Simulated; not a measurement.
# HfS$_{3}$: Ti on a Hf site

These are results of DFT PBEsol, scalar-relativistic, plane waves, PAW, not measurements. Run with 420 eV cutoff, 2×2×2 k-mesh, shifted by half a step, Gaussian smearing of 0.01 eV, collinear spin.

Host crystal, relaxed:

```yaml
crystal:
  lattice:
    - [5.03894, 0.00000, 0.01776]
    - [0.00000, 3.56800, 0.00000]
    - [-1.15211, 0.00000, 9.00592]
  atoms:
    - { symbol: Hf, position: [0.28388, 0.75000, 0.65263] }
    - { symbol: Hf, position: [0.71612, 0.25000, 0.34737] }
    - { symbol: S, position: [0.88567, 0.75000, 0.17656] }
    - { symbol: S, position: [0.11433, 0.25000, 0.82344] }
    - { symbol: S, position: [0.23816, 0.25000, 0.44667] }
    - { symbol: S, position: [0.76184, 0.75000, 0.55333] }
    - { symbol: S, position: [0.52946, 0.25000, 0.82375] }
    - { symbol: S, position: [0.47054, 0.75000, 0.17625] }
```

Supercell of 48 atoms, rows in host cell vectors: 1 0 1; -2 0 0; 0 -3 0. Atoms relax at the host's cell, keeping the symmetry that the supercell leaves at the site. The cell is small, so energies carry finite-size errors of tenths of an eV. The host's Kohn–Sham gap is 0.89 eV. Atoms are taken from and returned to the elements' standard states. Charged cells are corrected for image charges with the computed static dielectric tensor (mean 10.9) and aligned with the host's potential at far atoms (alignment terms reach 0.33 eV). No band-filling term is added, and the Fermi level counts from the host's valence band top.

Spin-orbit coupling is left out, which matters for the bands and energies of heavy elements. Starting moments were lost in some runs.

Defect: Ti on a Hf site at (0.284, 0.750, 0.653) of the host cell.

Question: What is the formation energy of the neutral defect?

Answer: 0.87 eV.

Question: Does the neutral defect carry a moment, and how do its surroundings relax?

Answer: It adds no moment. The nearest neighbours before are 2 S at 2.57 Å, 4 S at 2.58 Å, 2 S at 2.67 Å; after relaxation the atoms near the site are 2 S at 2.48 Å, 4 S at 2.49 Å, 2 S at 2.64 Å; the largest move is 0.12 Å.

Question: Charges +1, 0, -1 were computed. Which is stable where in the gap?

Answer: Among the charges computed the stable one is 0 at the valence band top and stays so across the gap. In charge +1, -1 the extra carrier would gain by moving to a band edge of the host, so it isn't bound in the gap. In charge +1 the cell has partly filled bands: a level of the defect may be part filled, the carrier may sit in the host's bands, or levels may cross between the k points, so transitions that involve it are doubtful. Levels between neighbouring charges: (+1/0) -0.30 eV, (0/-1) 1.32 eV.

Timing: 7 of the runs behind this (inputs of 2 to 48 atoms) took 4.3 s to 5 min of wall time each (median 22 s), on 1 to 8 threads of Intel Xeon 6975P-C (Granite Rapids) or Intel Xeon Platinum 8488C (Sapphire Rapids), where recorded. Among them: PBEsol single point, 22 s on 4 threads; PBEsol relaxation (3 runs), 3.2 to 5 min each on 4 threads. Launch command of the longest: `dft run input.yaml --threads 4 --pin off --max-ram 10240MiB --backend cpu --events-out ev --progress --plain --runs-dir out`. Each time covers all that its run computed. Some machines were shared, so the times are rough. The program was a development build.
